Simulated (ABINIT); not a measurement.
# LuN (Fm-3m) in ABINIT: convergence with cutoff

Aim: find how far cutoff must go before the results for LuN settle, at PBE. This setting moves, with any that are tied to it; all else stays.

Program: ABINIT 10.8.3 (patched build). These are calculated values, not measurements. Logs are shortened: lines on timing, memory, paths and dates and some standing lists are left out, and cuts for length are marked. The log counts tension as positive stress, the text compression.

### 1 Starting point

The structure is cubic, space group Fm-3m (No. 225). The conventional cell has a = 4.766 Å, b = 4.766 Å, c = 4.766 Å, α = 90.00°, β = 90.00°, γ = 90.00°. Lu (site symmetry m-3m) has 6 N at 2.38 Å as nearest neighbours. N (site symmetry m-3m) has 6 Lu at 2.38 Å as nearest neighbours.

### 2 With cutoff 10.5 Ha

The input, run.abi:

```
pp_dirpath "./"
pseudos "Lu.GGA_PBE-JTH.xml, N.GGA_PBE-JTH.xml"

acell 3*1.0
rprim
     0.0000000000     4.5032173550     4.5032173550
     4.5032173550     0.0000000000     4.5032173550
     4.5032173550     4.5032173550     0.0000000000
ntypat 2
znucl 71 7
natom 2
typat 1 2
xred
     0.0000000000     0.0000000000     0.0000000000
     0.5000000000     0.5000000000     0.5000000000

ecut 10.5
pawecutdg 63.6
pawxcdev 0

kptopt 1
ngkpt 10 10 10
nshiftk 1
shiftk 0.0 0.0 0.0

ixc 11

nband 19
occopt 4
tsmear 0.05 eV

nstep 100
tolvrs 1.0e-9

iomode 3
prtwf 0
prtden 0
prteig 0
prtebands 0
```

Potentials or basis: JTH PAW PBE v2.0.

Command:

```bash
> abinit run.abi > log 2>&1
```

run.abo:

```text
.Version 10.8.3 of ABINIT
 Symmetries : space group Fm -3 m (#225); Bravais cF (face-center cubic)
================================================================================
 Values of the parameters that define the memory need of the present run
     intxc =       0    ionmov =       0      iscf =      17    lmnmax =      32
     lnmax =       8     mgfft =      20  mpssoang =       4    mqgrid =    3001
     natom =       2  nloc_mem =       2    nspden =       1   nspinor =       1
    nsppol =       1      nsym =      48    n1xccc =       1    ntypat =       2
    occopt =       4   xclevel =       2
       mpw =         306          nfft =        8000          nkpt =          47
 PAW method is used; the additional fine FFT grid is defined by:
   mgfftf=        48    nfftf =    110592
================================================================================
================================================================================

--------------------------------------------------------------------------------
------------- Echo of variables that govern the present computation ------------
--------------------------------------------------------------------------------
 -outvars: echo values of preprocessed input variables --------
            acell      1.0000000000E+00  1.0000000000E+00  1.0000000000E+00 Bohr
              amu      1.74967000E+02  1.40067400E+01
             ecut      1.05000000E+01 Hartree
              ixc          11
         kptrlatt       10    0    0      0   10    0      0    0   10
          kptrlen      6.36851106E+01
            natom           2
            nband          19
            ngfft          20      20      20
          ngfftdg          48      48      48
             nkpt          47
            nstep         100
             nsym          48
           ntypat           2
           occopt           4
        pawecutdg      6.36000000E+01 Hartree
         pawxcdev           0
           prtden           0
        prtebands           0
           prteig           0
            prtwf           0
            rprim      0.0000000000E+00  4.5032173550E+00  4.5032173550E+00
                       4.5032173550E+00  0.0000000000E+00  4.5032173550E+00
                       4.5032173550E+00  4.5032173550E+00  0.0000000000E+00
          spgroup         225
           tolvrs      1.00000000E-09
           tsmear      1.83746611E-03 Hartree
            typat      1  2
           useylm           1
           xangst      0.0000000000E+00  0.0000000000E+00  0.0000000000E+00
                       2.3829999984E+00  2.3829999984E+00  2.3829999984E+00
            xcart      0.0000000000E+00  0.0000000000E+00  0.0000000000E+00
                       4.5032173550E+00  4.5032173550E+00  4.5032173550E+00
             xred      0.0000000000E+00  0.0000000000E+00  0.0000000000E+00
                       5.0000000000E-01  5.0000000000E-01  5.0000000000E-01
            znucl       71.00000    7.00000

================================================================================

 chkinp: Checking input parameters for consistency.

[... 167 lines left out ...]
       0.500000000000      0.500000000000      0.500000000000
 rms dE/dt=  0.0000E+00; max dE/dt=  0.0000E+00; dE/dt below (all hartree)
    1       0.000000000000      0.000000000000      0.000000000000
    2       0.000000000000      0.000000000000      0.000000000000

 cartesian coordinates (angstrom) at end:
    1      0.00000000000000     0.00000000000000     0.00000000000000
    2      2.38299999839223     2.38299999839223     2.38299999839223

 cartesian forces (hartree/bohr) at end:
    1     -0.00000000000000    -0.00000000000000    -0.00000000000000
    2     -0.00000000000000    -0.00000000000000    -0.00000000000000
 frms,max,avg= 0.0000000E+00 0.0000000E+00   0.000E+00  0.000E+00  0.000E+00 h/b

 cartesian forces (eV/Angstrom) at end:
    1     -0.00000000000000    -0.00000000000000    -0.00000000000000
    2     -0.00000000000000    -0.00000000000000    -0.00000000000000
 frms,max,avg= 0.0000000E+00 0.0000000E+00   0.000E+00  0.000E+00  0.000E+00 e/A
 length scales=  1.000000000000  1.000000000000  1.000000000000 bohr
              =  0.529177210544  0.529177210544  0.529177210544 angstroms
 Fermi (or HOMO) energy (hartree) =   0.30081   Average Vxc (hartree)=  -0.42924
 Eigenvalues (hartree) for nkpt=  47  k points:
 kpt#   1, nband= 19, wtk=  0.00100, kpt=  0.0000  0.0000  0.0000 (reduced coord)
  -1.69932   -0.61425   -0.61425   -0.61425   -0.23872    0.19367    0.19367    0.19367
   0.19895    0.20625    0.20625    0.20625    0.30804    0.30804    0.30804    0.40839
   0.41844    0.41844    0.41844
      occupation numbers for kpt#   1
   2.00000    2.00000    2.00000    2.00000    2.00000    2.00000    2.00000    2.00000
   2.00000    2.00000    2.00000    2.00000    0.00000    0.00000    0.00000    0.00000
   0.00000    0.00000    0.00000
 prteigrs : prtvol=0 or 1, do not print more k-points.

--- !EnergyTerms
iteration_state     : {dtset: 1, }
comment             : Components of total free energy in Hartree
kinetic             :  2.01988972161591E+01
hartree             :  5.94820078837375E+01
xc                  : -8.33963556293106E+00
Ewald energy        : -1.80570540625495E+02
psp_core            :  1.27661449927973E+01
local_psp           : -1.48320048688152E+02
PAW spherical_terms : -4.26925438393646E+01
internal            : -2.87475718623249E+02
'-kT*entropy'       :  2.80235884316572E-06
total_energy        : -2.87475715820890E+02
total_energy_eV     : -7.82261273954210E+03
...

--- !EnergyTermsDC
iteration_state     : {dtset: 1, }
comment             : '"Double-counting" decomposition of free energy'
band_energy         : -3.40115452328488E+00
Ewald energy        : -1.80570540625495E+02
psp_core            :  1.27661449927973E+01
xc_dc               : -5.72889371225858E+01
PAW spherical_terms : -5.89812443945440E+01
internal            : -2.87475731673112E+02
'-kT*entropy'       :  2.80235884316572E-06
total_energy_dc     : -2.87475728870753E+02
total_energy_dc_eV  : -7.82261309464698E+03
...

--- !EnergyTermsWithPAWCore
iteration_state     : {dtset: 1, }
comment             : 'Components of total free energy, including PAW core contributions'
Total energy        : -1.46180939470895E+04
Total energy DC     : -1.46180939601394E+04
Total energy (eV)   : -3.97778600574290E+05
Total energy DC (eV): -3.97778600929395E+05
...

 Cartesian components of stress tensor (hartree/bohr^3)
  sigma(1 1)=  7.01798815E-03  sigma(3 2)=  0.00000000E+00
  sigma(2 2)=  7.01798815E-03  sigma(3 1)=  0.00000000E+00
  sigma(3 3)=  7.01798815E-03  sigma(2 1)=  0.00000000E+00

-Cartesian components of stress tensor (GPa)         [Pressure= -2.0648E+02 GPa]
- sigma(1 1)=  2.06476340E+02  sigma(3 2)=  0.00000000E+00
- sigma(2 2)=  2.06476340E+02  sigma(3 1)=  0.00000000E+00
- sigma(3 3)=  2.06476340E+02  sigma(2 1)=  0.00000000E+00

== END DATASET(S) ==============================================================
================================================================================

 -outvars: echo values of variables after computation  --------
            acell      1.0000000000E+00  1.0000000000E+00  1.0000000000E+00 Bohr
           etotal     -2.8747572887E+02
            fcart     -0.0000000000E+00 -0.0000000000E+00 -0.0000000000E+00
                      -0.0000000000E+00 -0.0000000000E+00 -0.0000000000E+00
            rprim      0.0000000000E+00  4.5032173550E+00  4.5032173550E+00
                       4.5032173550E+00  0.0000000000E+00  4.5032173550E+00
                       4.5032173550E+00  4.5032173550E+00  0.0000000000E+00
           strten      7.0179881517E-03  7.0179881517E-03  7.0179881517E-03
                       0.0000000000E+00  0.0000000000E+00  0.0000000000E+00
           xangst      0.0000000000E+00  0.0000000000E+00  0.0000000000E+00
                       2.3829999984E+00  2.3829999984E+00  2.3829999984E+00
             xred      0.0000000000E+00  0.0000000000E+00  0.0000000000E+00
                       5.0000000000E-01  5.0000000000E-01  5.0000000000E-01
 Calculation completed.
```

Run time: 55 s. Hardware: 1 thread of Intel Xeon Platinum 8223CL at 3.00GHz (Skylake/Cascade Lake), shared host; peak memory 0.17 GiB.

What came out:

```yaml
Free_energy: -7822.6131 eV
Band_gap_on_the_k_mesh: none (metal or under the smearing width)
Valence_electrons_inside_the_program's_atomic_spheres: Lu 22.87; N 2.45
```

### 3 With cutoff 13 Ha

run.abi, as its differences from that of step 2:

```diff
@@ -16,3 +16,3 @@
 
-ecut 10.5
+ecut 13.0
 pawecutdg 63.6
```

Potentials or basis: JTH PAW PBE v2.0.

Command:

```bash
> abinit run.abi > log 2>&1
```

Wall time 63 s (1 thread of Intel Xeon Platinum 8223CL at 3.00GHz (Skylake/Cascade Lake), shared host); peak memory 0.17 GiB.

The run converged. Its results:

* Free energy: -7828.8997 eV
* Band gap on the k mesh: none (metal or under the smearing width)
* Valence electrons inside the program's atomic spheres: Lu 22.86; N 2.50

### 4 With cutoff 15.5 Ha

run.abi, as its differences from that of step 3:

```diff
@@ -16,3 +16,3 @@
 
-ecut 13.0
+ecut 15.5
 pawecutdg 63.6
```

Command:

```bash
> abinit run.abi > log 2>&1
```

Run time: 82 s. Hardware: 1 thread of Intel Xeon Platinum 8223CL at 3.00GHz (Skylake/Cascade Lake), shared host; peak memory 0.18 GiB.

It converged, with:

* Free energy: -7830.1982 eV
* Band gap on the k mesh: none (metal or under the smearing width)
* Valence electrons inside the program's atomic spheres: Lu 22.86; N 2.52

### 5 With cutoff 18 Ha

run.abi, as its differences from that of step 4:

```diff
@@ -16,3 +16,3 @@
 
-ecut 15.5
+ecut 18.0
 pawecutdg 63.6
```

Command:

```bash
> abinit run.abi > log 2>&1
```

Wall time 2.5 min (1 thread of Intel Xeon Platinum 8223CL at 3.00GHz (Skylake/Cascade Lake), shared host); peak memory 0.18 GiB.

The run converged. Its results:

```
Free energy                                           : -7830.5813 eV
Band gap on the k mesh                                : none (metal or under the smearing width)
Valence electrons inside the program's atomic spheres : Lu 22.86; N 2.52
```

### 6 With cutoff 22 Ha

run.abi, as its differences from that of step 5:

```diff
@@ -16,3 +16,3 @@
 
-ecut 18.0
+ecut 22.0
 pawecutdg 63.6
```

Potentials or basis: JTH PAW PBE v2.0.

Command:

```bash
> abinit run.abi > log 2>&1
```

It took 2.1 min on 1 thread of Intel Xeon Platinum 8223CL at 3.00GHz (Skylake/Cascade Lake), shared host; peak memory 0.19 GiB.

It converged, with:

```yaml
Free_energy: -7830.7933 eV
Band_gap_on_the_k_mesh: none (metal or under the smearing width)
Valence_electrons_inside_the_program's_atomic_spheres: Lu 22.86; N 2.52
```

### 7 With cutoff 26 Ha

run.abi, as its differences from that of step 6:

```diff
@@ -16,3 +16,3 @@
 
-ecut 22.0
+ecut 26.0
 pawecutdg 63.6
```

Command:

```bash
> abinit run.abi > log 2>&1
```

Wall time 2.2 min (1 thread of Intel Xeon Platinum 8223CL at 3.00GHz (Skylake/Cascade Lake), shared host); peak memory 0.2 GiB.

The run converged. Its results:

```
Free energy                                           : -7830.8394 eV
Pressure                                              : 2.4 GPa
Band gap on the k mesh                                : none (metal or under the smearing width)
Valence electrons inside the program's atomic spheres : Lu 22.86; N 2.52
```

### 8 With cutoff 30 Ha

run.abi, as its differences from that of step 7:

```diff
@@ -16,3 +16,3 @@
 
-ecut 26.0
+ecut 30.0
 pawecutdg 63.6
```

Command:

```bash
> abinit run.abi > log 2>&1
```

It took 2.3 min on 1 thread of Intel Xeon Platinum 8223CL at 3.00GHz (Skylake/Cascade Lake), shared host; peak memory 0.21 GiB.

The run converged. Its results:

```
Free energy                                           : -7830.8428 eV
Pressure                                              : 2.6 GPa
Band gap on the k mesh                                : none (metal or under the smearing width)
Valence electrons inside the program's atomic spheres : Lu 22.86; N 2.52
```

### 9 With cutoff 35 Ha

run.abi, as its differences from that of step 8:

```diff
@@ -16,3 +16,3 @@
 
-ecut 30.0
+ecut 35.0
 pawecutdg 63.6
```

Potentials or basis: JTH PAW PBE v2.0.

Command:

```bash
> abinit run.abi > log 2>&1
```

Run time: 3.9 min. Hardware: 1 thread of Intel Xeon Platinum 8223CL at 3.00GHz (Skylake/Cascade Lake), shared host; peak memory 0.22 GiB.

The run converged. Its results:

| Quantity | Value |
| --- | --- |
| Free energy | -7830.8510 eV |
| Pressure | 2.4 GPa |
| Band gap on the k mesh | none (metal or under the smearing width) |
| Valence electrons inside the program's atomic spheres | Lu 22.86; N 2.52 |

### 10 With cutoff 41.5 Ha

run.abi, as its differences from that of step 9:

```diff
@@ -16,3 +16,3 @@
 
-ecut 35.0
+ecut 41.5
 pawecutdg 63.6
```

Command:

```bash
> abinit run.abi > log 2>&1
```

Wall time 5.6 min (1 thread of Intel Xeon Platinum 8223CL at 3.00GHz (Skylake/Cascade Lake), shared host); peak memory 0.24 GiB.

It converged, with:

```
Free energy                                           : -7830.8593 eV
Pressure                                              : 2.5 GPa
Band gap on the k mesh                                : none (metal or under the smearing width)
Valence electrons inside the program's atomic spheres : Lu 22.86; N 2.52
```

### 11 The series at a glance

| cutoff | energy less the tightest run (meV/atom) | SCF cycles | CPU time (s) | peak memory (GiB) |
| --- | --- | --- | --- | --- |
| 10.5 Ha | 4123.13 | 57 | 55 | 0.17 |
| 13 Ha | 979.81 | 46 | 63 | 0.17 |
| 15.5 Ha | 330.59 | 54 | 82 | 0.18 |
| 18 Ha | 139.05 | 80 | 150 | 0.18 |
| 22 Ha | 33.03 | 49 | 130 | 0.19 |
| 26 Ha | 9.98 | 45 | 130 | 0.2 |
| 30 Ha | 8.28 | 41 | 140 | 0.21 |
| 35 Ha | 4.17 | 51 | 230 | 0.22 |
| 41.5 Ha | 0.00 | 56 | 340 | 0.24 |

Not settled before the last step: the energy (to 1 meV/atom). The tightest run that finished is the yardstick and may itself not be fully converged.
